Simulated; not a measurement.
Input and command of a calculation (plane waves; scalar-relativistic PAW potentials unless the input names others):

```yaml
crystal:
  lattice:
    - [2.8276119036, 0.0, 0.0]
    - [0.0, 2.898413667, 0.0]
    - [0.0, 0.0, 24.856899688]
  atoms:
    - { symbol: C, position: [0.5, 0.0, 0.3419573683] }
    - { symbol: W, position: [0.0, 0.5, 0.3756180406] }
    - { symbol: C, position: [0.5, 0.5, 0.4429393853] }
    - { symbol: W, position: [0.0, 0.0, 0.4766289979] }
    - { symbol: C, position: [0.5, 0.0, 0.5443159532] }
    - { symbol: W, position: [0.0, 0.5, 0.5755390938] }
    - { symbol: F, position: [0.25, 0.75, 0.6543904399] }
basis:
  ecutwfc: 420
kpoints:
  mp_grid: { grid: [10, 10, 1] }
hamiltonian:
  xc: pbesol
  hubbard: { sites: [{ species: W, l: d, u_eff: -5.0 }] }
scf:
  occupations: { method: gaussian, width: 0.1 }
  max_iter: 100
output:
  forces: true
  eigenvalues: true
relax:
  adjacent_minimum: "off"
  f_tol: 0.03
  max_steps: 70
  constraints: [{ sites: [0, 1, 2] }]
efield:
  axis: 3
  dipole_correction: true
  ramp_width: 0.04
```

```bash
dft run input.yaml --threads 2 --pin off --max-ram 5120MiB --backend cpu --events-out ev --progress --plain --runs-dir out
```

Abridged log:
```
Basis set: ecut = 420 eV, 3979 PW (Γ), exchange–correlation on 40×40×360 points (8 copies of the dense FFT grid, shifted against one another)
Bands: 38, of which v1, the nominal top of the filled ones, is band 31 counted from 1 (30 counted from 0)
Symmetry: 1 space group operations
k-points: 52 of 100 (time reversal used)
SCF iter   1: F=—  HF=-32331.086392 eV  |F-HF|=—  |Δ(HF+E_count)|=         —  Δρ=8.12e-2  dr2=3.46e1  ethr=3.10e-3  p=0.000 e·Å  D=2.60e-7 V/Å  ΔV_dip= 0.00 eV  dr2_dipole=4.32e0  V_vac-E_F(+/−)=8.08/8.08 eV  ⟨swp⟩=8.5  Hψ=10530  notcnv=0
efield: sawtooth ramp at fractional position 0.9782 (placed from the atoms, in the widest stretch of the axis that holds none; the zero of the levels goes with the place), width 0.0400; the density the first Hamiltonian is built on has a dipole p = 0.000 e·Å; the dipole correction subtracts the counter field D = 2.60e-7 V/Å, which shifts the + side's vacuum level by  0.00 eV against the − side's; the planar-averaged density in the ramp window peaks in size at 1.4e-6 e/Å³
SCF iter   2: F=—  HF=-32332.710713 eV  |F-HF|=—  |Δ(HF+E_count)|=    1.62e0  Δρ=1.27e-1  dr2=4.98e1  ethr=3.10e-3  p=-0.117 e·Å  D=-1.04e-1 V/Å  ΔV_dip=2.59 eV  dr2_dipole=8.34e-3  V_vac-E_F(+/−)=9.07/6.48 eV  ⟨swp⟩=5.0  Hψ=5862  notcnv=0  defer=136
SCF iter   3: F=—  HF=-32326.412062 eV  |F-HF|=—  |Δ(HF+E_count)|=    6.30e0  Δρ=3.09e-2  dr2=2.16e0  ethr=3.10e-3  p=-0.091 e·Å  D=-8.12e-2 V/Å  ΔV_dip=2.02 eV  dr2_dipole=1.85e-2  V_vac-E_F(+/−)=8.54/6.52 eV  ⟨swp⟩=4.4  Hψ=5198  notcnv=0  defer=97
SCF iter   4: F=—  HF=-32326.093306 eV  |F-HF|=—  |Δ(HF+E_count)|=   3.19e-1  Δρ=1.09e-2  dr2=5.69e-1  ethr=3.10e-3  p=-0.109 e·Å  D=-9.68e-2 V/Å  ΔV_dip=2.41 eV  dr2_dipole=1.27e-1  V_vac-E_F(+/−)=8.57/6.16 eV  ⟨swp⟩=2.1  Hψ=3177  notcnv=0  defer=100
SCF iter   5: F=—  HF=-32326.065285 eV  |F-HF|=—  |Δ(HF+E_count)|=   2.80e-2  Δρ=5.30e-3  dr2=1.28e-1  ethr=9.32e-4  p=-0.124 e·Å  D=-1.11e-1 V/Å  ΔV_dip=2.75 eV  dr2_dipole=7.33e-3  V_vac-E_F(+/−)=8.71/5.97 eV  ⟨swp⟩=2.1  Hψ=2766  notcnv=0  defer=104
SCF iter   6: F=—  HF=-32326.069093 eV  |F-HF|=—  |Δ(HF+E_count)|=   3.81e-3  Δρ=3.69e-3  dr2=1.05e-1  ethr=2.10e-4  p=-0.118 e·Å  D=-1.05e-1 V/Å  ΔV_dip=2.61 eV  dr2_dipole=3.72e-2  V_vac-E_F(+/−)=8.57/5.96 eV  ⟨swp⟩=1.9  Hψ=2459  notcnv=0  defer=104
SCF iter   7: F=—  HF=-32326.066108 eV  |F-HF|=—  |Δ(HF+E_count)|=   2.99e-3  Δρ=2.60e-3  dr2=3.49e-2  ethr=1.72e-4  p=-0.119 e·Å  D=-1.05e-1 V/Å  ΔV_dip=2.62 eV  dr2_dipole=1.09e-3  V_vac-E_F(+/−)=8.58/5.96 eV  ⟨swp⟩=1.5  Hψ=1976  notcnv=0  defer=104
SCF iter   8: F=—  HF=-32326.062554 eV  |F-HF|=—  |Δ(HF+E_count)|=   3.55e-3  Δρ=1.78e-3  dr2=2.38e-2  ethr=5.71e-5  p=-0.116 e·Å  D=-1.03e-1 V/Å  ΔV_dip=2.57 eV  dr2_dipole=8.71e-3  V_vac-E_F(+/−)=8.54/5.97 eV  ⟨swp⟩=1.8  Hψ=2466  notcnv=0  defer=104
   ...
SCF iter   1: F=—  HF=-32327.515537 eV  |F-HF|=—  |Δ(HF+E_count)|=         —  Δρ=2.51e-3  dr2=5.41e-3  ethr=6.96e-5  p=0.034 e·Å  D=2.99e-2 V/Å  ΔV_dip=-0.74 eV  dr2_dipole=1.95e-4  V_vac-E_F(+/−)=5.29/6.03 eV  ⟨swp⟩=3.6  Hψ=4866  notcnv=0  defer=125
efield: sawtooth ramp at fractional position 0.9782 (handed on by an earlier solve), width 0.0400; the density the first Hamiltonian is built on has a dipole p = 0.034 e·Å; the dipole correction subtracts the counter field D = 2.99e-2 V/Å, which shifts the + side's vacuum level by -0.74 eV against the − side's; the planar-averaged density in the ramp window peaks in size at 7.5e-7 e/Å³
SCF iter   2: F=—  HF=-32327.514112 eV  |F-HF|=—  |Δ(HF+E_count)|=   1.42e-3  Δρ=5.38e-4  dr2=5.58e-4  ethr=8.86e-6  p=0.034 e·Å  D=3.03e-2 V/Å  ΔV_dip=-0.75 eV  dr2_dipole=1.33e-4  V_vac-E_F(+/−)=5.28/6.03 eV  ⟨swp⟩=2.2  Hψ=3352  notcnv=0  defer=125
SCF iter   3: F=—  HF=-32327.514319 eV  |F-HF|=—  |Δ(HF+E_count)|=   2.07e-4  Δρ=2.20e-4  dr2=7.34e-4  ethr=9.16e-7  p=0.034 e·Å  D=3.02e-2 V/Å  ΔV_dip=-0.75 eV  dr2_dipole=2.48e-4  V_vac-E_F(+/−)=5.28/6.03 eV  ⟨swp⟩=2.0  Hψ=2912  notcnv=0  defer=125
SCF iter   4: F=—  HF=-32327.514316 eV  |F-HF|=—  |Δ(HF+E_count)|=   3.31e-6  Δρ=1.03e-4  dr2=4.50e-5  ethr=9.16e-7  p=0.034 e·Å  D=3.03e-2 V/Å  ΔV_dip=-0.75 eV  dr2_dipole=1.29e-5  V_vac-E_F(+/−)=5.28/6.03 eV  ⟨swp⟩=1.4  Hψ=1878  notcnv=0  defer=125
SCF iter   5: F=—  HF=-32327.514178 eV  |F-HF|=—  |Δ(HF+E_count)|=   1.37e-4  Δρ=4.80e-5  dr2=2.80e-6  ethr=7.38e-8  p=0.034 e·Å  D=3.02e-2 V/Å  ΔV_dip=-0.75 eV  dr2_dipole=7.79e-8  V_vac-E_F(+/−)=5.28/6.03 eV  ⟨swp⟩=2.3  Hψ=2909  notcnv=0  defer=125
SCF iter   6: F=—  HF=-32327.514181 eV  |F-HF|=—  |Δ(HF+E_count)|=   2.10e-6  Δρ=3.51e-5  dr2=1.62e-6  ethr=4.60e-9  p=0.034 e·Å  D=3.03e-2 V/Å  ΔV_dip=-0.75 eV  dr2_dipole=6.83e-9  V_vac-E_F(+/−)=5.28/6.03 eV  ⟨swp⟩=2.8  Hψ=3483  notcnv=0  defer=125
SCF iter   7: F=—  HF=-32327.514181 eV  |F-HF|=—  |Δ(HF+E_count)|=   3.45e-7  Δρ=1.36e-5  dr2=2.13e-7  ethr=2.65e-9  p=0.034 e·Å  D=3.03e-2 V/Å  ΔV_dip=-0.75 eV  dr2_dipole=4.71e-9  V_vac-E_F(+/−)=5.28/6.03 eV  ⟨swp⟩=2.2  Hψ=2810  notcnv=0  defer=125
SCF iter   8: F=-32327.514182 eV  HF=-32327.514181 eV  |F-HF|=2.08e-7  |Δ(HF+E_count)|=   5.59e-7  Δρ=6.03e-6  dr2=5.99e-8  ethr=1.64e-10  p=0.034 e·Å  D=3.03e-2 V/Å  ΔV_dip=-0.75 eV  dr2_dipole=5.74e-9  V_vac-E_F(+/−)=5.28/6.03 eV  ⟨swp⟩=14.2  Hψ=10834  notcnv=0
SCF 9 converged in 8 iterations: F = -32327.514182 eV  dr2 = 5.99e-8
relax step   9: F+E_penalty+E_count = -32327.51418170 eV  Δ(F+E_penalty+E_count) = -2.247e-3 eV  max|allowed force component| = 7.772e-3 eV/Å  Δτ_max = 0.0377 Å  (8 SCF iters, accepted)
SCF converged after 8 iterations
Free energy (F): -32327.514182 eV
Harris-Foulkes:  -32327.514181 eV  (|F-HF|=2.08e-7)
Internal energy: -32327.497725 eV  (E = F + TS)
E sigma→0 (E₀):  -32327.505953 eV
Entropy (-TS):   -0.016457 eV (-2.351 meV/atom)
Fermi energy:    2.909124 eV
Dipole field:    D = 0.030159 V/Å  (p = 0.033954 e·Å, saw-weighted, corrected)
Work function:   Φ+ = 5.2808 eV   Φ− = 6.0304 eV
Levels:          The Fermi level and band energies are counted from a zero that moves with the ramp; work functions are not
--- Forces (eV/Å), atoms counted from 1 ---
  atom   1  C      0.00021852    -0.00003767     2.72950661
  atom   2  W     -0.00109546    -0.00000463    -2.68436149
  atom   3  C     -0.00418973    -0.00021460    -0.04531235
  atom   4  W     -0.00777169    -0.00081000    -0.00138241
  atom   5  C      0.00146965     0.00357716    -0.00031862
  atom   6  W      0.00412158    -0.00094286    -0.00169107
  atom   7  F      0.00717691    -0.00140676     0.00362944
Occupation matrices written to <dir>
--- Relaxed structure (9 steps of the walk, 9 accepted, 0 SCFs on fresh bases) ---
  F+E_penalty+E_count = -32327.51418170 eV   max|allowed force component| = 7.772e-3 eV/Å
  atoms:
    - { symbol: C, position: [0.5, 0.0, 0.34195736] }
    - { symbol: W, position: [0.0, 0.49999999, 0.3756180406] }
    - { symbol: C, position: [0.5, 0.49999999, 0.44293938] }
    - { symbol: W, position: [-0.00014357, -6.50882490e-6, 0.47682574] }
    - { symbol: C, position: [0.49946510, -0.00010066, 0.54341999] }
    - { symbol: W, position: [-0.00071757, 0.49998899, 0.57612173] }
    - { symbol: F, position: [0.49893021, 0.50015120, 0.63723638] }
```

Problem. What should be changed?

Solution. The fault is an enormous or negative U (hamiltonian.hubbard: not typed → {"sites": [{"species": "W", "l": "d", "u_eff": -5.0}]}, the first being the value of the sound run). Setting it back cures it. The run converged all the same, with an energy at zero smearing 2.6 eV/atom below the reference's (the Hamiltonian itself differs), largest force 2.730 eV/Å, no gap on the mesh, so convergence alone doesn't show that an input is right. A reference run from the same start on usual settings converged, and the end of its own relaxation has largest force 2.676 eV/Å (on an atom or along a direction that it held fixed), no gap on the mesh.

The run took 96 s on 2 threads of Intel(R) Xeon(R) 6975P-C (Granite Rapids), on a shared host, peak memory 0.87 GiB.